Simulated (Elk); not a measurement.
Doping TePb through the nuclear charge of Te

Fractional nuclear charges stand for the mean of neighbouring elements (the virtual-crystal approximation); no such atom exists.

The cell is held:

```
cell (Å)
  0.0000 3.2310 3.2310
  3.2310 0.0000 3.2310
  3.2310 3.2310 0.0000
atom  nuclear charge  fractional position
  1  52.00  0.5000 0.5000 0.5000
  2  82.00  0.0000 0.0000 0.0000
```

The cell is entry 1538618 of the Crystallography Open Database, unrelaxed.

Level of theory: DFT with PBE, scalar-relativistic, in Elk 11.2.3 (with local patches); a Γ-centred 9×9×9 k mesh, Fermi–Dirac smearing of 0.054 eV, R·Kmax = 7.5, lmax = 8, sphere radii Te 2.79, Pb 3.00 bohr, no spin polarisation. all-electron APW+lo with Dirac cores.

Spin–orbit coupling is left out of the bands (the Dirac cores keep it), which matters for the heavy atoms. The Elk basis is close to the shipped one, so empty levels can be off by a tenth of an eV or more.

Atom 1 changes charge, and the electrons follow. A fractional atom takes the basis of the next heavier element. The Pb 5p3/2 level counts as depth below the Fermi level (valence top where gapped). N(EF) comes from the interpolated density of states, gaps from the mesh and a band path.

```tsv
charges	gap (eV)	N(EF), interpolated DOS (states/eV/atom)	sphere electrons − Z, atom 1	interstitial electrons	Pb 5p3/2 (eV)
51.90 (Sb–Te)	0.00	0.22	-1.514	2.897	75.22
52.00 (Te)	0.73	0	-1.499	?	75.36
52.30 (Te–I)	0.00	0.46	-1.508	2.885	76.57
52.40 (Te–I)	0.00	0.54	?	2.882	76.56
host + 0.40 e on a uniform background	0.00	0.49	-1.435	3.073	76.57
```

Problem. Fill in "sphere electrons − Z, atom 1" for the row "52.40 (Te–I)".

Solution. -1.512.

Problem. Fill in "interstitial electrons" for the row "52.00 (Te)".

Solution. 2.890.

Problem. One more run of the series gave gap (eV) = 0.00, N(EF), interpolated DOS (states/eV/atom) = 0.29, sphere electrons − Z, atom 1 = -1.503, interstitial electrons = 2.889, Pb 5p3/2 (eV) = 76.55. Which charges did it have?

Solution. 52.15 (Te–I). This is the case that was computed; others weren't tested.

Run times: 6 timed runs behind this (inputs of 2 atoms) took 22 to 23 s of wall time each (median 23 s), on one thread of Arm Neoverse V2. Launch command: `OMP_NUM_THREADS=1 elk`. The machines were shared with other jobs.
